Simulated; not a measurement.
## YOF, a database entry at a rescaled volume

```yaml
crystal:
  lattice:
    - [3.83804, 0.00000, 0.00000]
    - [-1.91902, 3.32384, 0.00000]
    - [-1.91902, 1.10795, 6.36473]
  atoms:
    - { symbol: Y, position: [0.24120, 0.75880, 0.72360] }
    - { symbol: Y, position: [0.75880, 0.24120, 0.27640] }
    - { symbol: F, position: [0.37200, 0.62800, 0.11600] }
    - { symbol: F, position: [0.62800, 0.37200, 0.88400] }
    - { symbol: O, position: [0.11700, 0.88300, 0.35100] }
    - { symbol: O, position: [0.88300, 0.11700, 0.64900] }
```

Level: r2SCAN, no spin polarisation; 500 eV; 8×8×8 Γ-centred mesh; fermi-dirac occupations (width 0.1 eV); the program, fixed geometry.

Problem. Which orbitals make up the band edges?

Solution. Within 0.7 eV of the edges, the states project mainly on O p (83 %) below the gap and on Y d (80 %) and O p (14 %) above it.

Problem. Is there a gap, and of what kind?

Solution. The gap is 5.32 eV, direct at the points sampled.

Problem. How is the charge shared?

Solution. Bader charges in e: Y +2.30, O -1.44, F -0.85. In the mean Y gives up most and O takes most.

Problem. Is the cell too large or too small?

Solution. The pressure is -4.2 GPa (compression positive), so with the atoms held at these fractions the cell would first shrink; the forces are large, so a full relaxation may end otherwise. The principal stresses -6.0, -3.4, -3.4 GPa differ, so its shape would change too.

Origin: a database entry at a rescaled volume.

The run behind this (6 atoms in its input) needed 42 s on one thread (processor not recorded). The program was a development build.
